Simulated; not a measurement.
Relax this structure to zero stress and force, keeping its symmetry:

```cif
data_structure
_symmetry_space_group_name_H-M 'P 1'
_symmetry_Int_Tables_number 1
_cell_length_a 3.9966
_cell_length_b 3.9966
_cell_length_c 3.9966
_cell_angle_alpha 60.000
_cell_angle_beta 60.000
_cell_angle_gamma 60.000
_cell_volume 45.14
loop_
_atom_site_label
_atom_site_type_symbol
_atom_site_fract_x
_atom_site_fract_y
_atom_site_fract_z
_atom_site_occupancy
Y1 Y 0.50000 0.50000 0.50000 1
P1 P 0.00000 0.00000 0.00000 1
```

These are results of an electronic-structure code, DFT PBE, scalar-relativistic, plane waves, PAW, not measurements.

Settings: cutoff 420 eV, Γ-centred mesh 14×14×14 on the computed 2-atom cell, Gaussian smearing of 0.10 eV; no spin polarisation.

What does it relax to?

The volume rises by 0.22 Å³/atom to 22.79 Å³/atom, and the energy falls by 0.6 meV/atom. Final structure:
Space group Fm-3m (No. 225). a = 5.670 Å, b = 5.670 Å, c = 5.670 Å, α = 90.00°, β = 90.00°, γ = 90.00°
```csv
atom,site,symmetry,x,y,z
Y,4b,m-3m,0.5000,0.0000,0.0000
P,4a,m-3m,0.0000,0.0000,0.0000
```

Cost: 1 run of about 0.22 core-minutes, on Arm Neoverse V2 (shared hosts).